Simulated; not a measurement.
CrAgS2: experiment and calculation

**The experiment to reproduce.**

“Large Magnetic-Field-Induced Strain at the Magnetic Order Transition in Triangular Antiferromagnet AgCrS2”, 2021, arxiv:2104.03471 reports, for a ceramic of CrAgS2 at 300 K: lattice constant a 3.4987 ± 0.0006 Å; lattice constant c 20.549 ± 0.005 Å.

How close the calculation comes is told below.

All numbers below come from an electronic-structure code, DFT r2SCAN, scalar-relativistic, plane waves, PAW.

Cutoff 500 eV; k points 9×9×9 on the computed 4-atom cell (Γ-centred); Gaussian smearing, width 0.02 eV; collinear spin from starting moments 3.04 0 0 0 μB.

Relaxed structure, symmetry kept:

```xyz
4
Lattice="1.7643 1.0186 6.7959 -1.7643 1.0186 6.7959 0.0000 -2.0372 6.7959" Properties=species:S:1:pos:R:3 pbc="T T T"
Cr    0.0000    0.0000    0.0141
Ag    0.0000    0.0000    3.1461
S     0.0000    0.0000    5.5602
S     0.0000    0.0000   14.9580
```

| Item | Value |
| --- | --- |
| Space group | R3m (No. 160) |
| Volume per atom | 18.32 Å³ |
| Formation energy from the elements' standard states (uncorrected) | -0.729 eV/atom |
| Generalised Kohn–Sham band gap | 1.23 eV, indirect from (-0.099, 0.016, 0.021) to (0.206, 0.206, 0.482) |
| Löwdin character of the top 1 eV of the valence band | S 3p 48 %, Cr 3d 37 %, Ag 4d 10 % |
| Löwdin character of the lowest 1 eV of the conduction band | Cr 3d 58 %, S 3p 20 %, Ag 5s 8 %, unprojected 7 % |
| Electron masses at the edge by Cartesian direction of the computed cell, whose vectors are (1.764, 1.019, 6.796), (-1.764, 1.019, 6.796), (0.000, -2.037, 6.796) Å (m_e; degenerate bands sorted by energy; no spin-orbit coupling) | x: 0.50; y: 0.39; z: 0.44 |
| Hole masses at the edge by Cartesian direction of the computed cell, whose vectors are (1.764, 1.019, 6.796), (-1.764, 1.019, 6.796), (0.000, -2.037, 6.796) Å (m_e; degenerate bands sorted by energy; no spin-orbit coupling) | x: 2.9; y: 4.4; z: 0.93 |
| Bader charges (e) | Cr (1 in the cell) 1.41, Ag (1 in the cell) 0.44, S (1 in the cell) -0.88, S (1 in the cell) -0.96 |
| Total moment | 3.00 μB per cell |
| Site moments (μB; atoms counted from 1 over the whole cell) | Cr (atom 1) 2.76, S (atom 3) -0.07 |

The state reached may not be the lowest one.

Only this magnetic start was tried.

A measured lattice constant a of CrAgS2 is 3.4987 Å (300 K; ceramic; the paper above); the calculated 3.529 Å misses it by +0.9 %. 2 values of this kind are on record (3.4979 to 3.4987 Å); this one was drawn at random, those with a stated uncertainty first. A measured lattice constant c of CrAgS2 is 20.549 Å (300 K; ceramic; the paper above); the calculated 20.388 Å misses it by -0.8 %. 2 values of this kind are on record (20.5369 to 20.549 Å); this one was drawn at random, those with a stated uncertainty first. The calculation is for 0 K without zero-point motion. The calculated magnetic order may not be the real one, and cell, gap and energy hang on it, so these differences aren't the functional's alone.

Run times: 6 of the runs behind this took 11 s to 3 min of wall time each (median 46 s), on 1 to 10 threads of Intel Xeon Platinum 8259CL (Skylake/Cascade Lake), where recorded. Some hosts were shared, so the times are rough. The program was a development build.
